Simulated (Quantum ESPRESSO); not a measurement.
BN: single point with PBE0

The system is BN.

```
CELL_PARAMETERS angstrom
2.49824 0.00000 0.00000
-1.24912 2.16354 0.00000
0.00000 0.00000 6.63570
ATOMIC_POSITIONS crystal
N 0.66667 0.33333 0.25000
N 0.33333 0.66667 0.75000
B 0.66667 0.33333 0.75000
B 0.33333 0.66667 0.25000
```

```json
{
  "Program": "Quantum ESPRESSO 7.5",
  "Task": "single point",
  "Functional": "PBE0",
  "Potentials or basis": "SG15 PBE 1.2",
  "Cutoff": "1197 eV",
  "Density cutoff": "4789 eV",
  "k mesh": "4 × 4 × 1",
  "Occupations": "fixed",
  "Spin": "no spin polarisation",
  "Share of exact exchange": "0.15",
  "q mesh for exact exchange": "4 × 4 × 1",
  "Cutoff for exact exchange": "2394.6 eV",
  "Mixing beta": "0.5",
  "Most SCF iterations": "120",
  "SCF threshold": "1e-07 Ry"
}
```

```
Band gap on the k mesh : 6.00 eV, direct
```

Levels at points of the mesh, in eV from the valence-band top:
```
            k point  band 4  band 5  band 6  band 7  band 8  band 9  band 10  band 11  band 12
 (0.00, 0.00, 0.00)   -3.96   -1.01   -1.01   -0.97   -0.97    6.94    12.30    13.60    13.63
(0.00, -0.50, 0.00)   -8.97   -4.02   -3.95   -1.03    0.00    6.00     7.46    11.52    11.97
```

Wall time 24 s on 2 MPI ranks on Intel(R) Xeon(R) Platinum 8259CL CPU @ 2.50GHz (Skylake/Cascade Lake) (shared host), peak memory 0.18 GiB a rank.

Caveat: the k mesh is coarse (spacing up to 0.95 Å⁻¹), so the values aren't converged, least of all with exact exchange; the mesh is coarse for exact exchange, which widens gaps; an odd mesh through Γ misses points on the zone boundary, where band edges often lie.
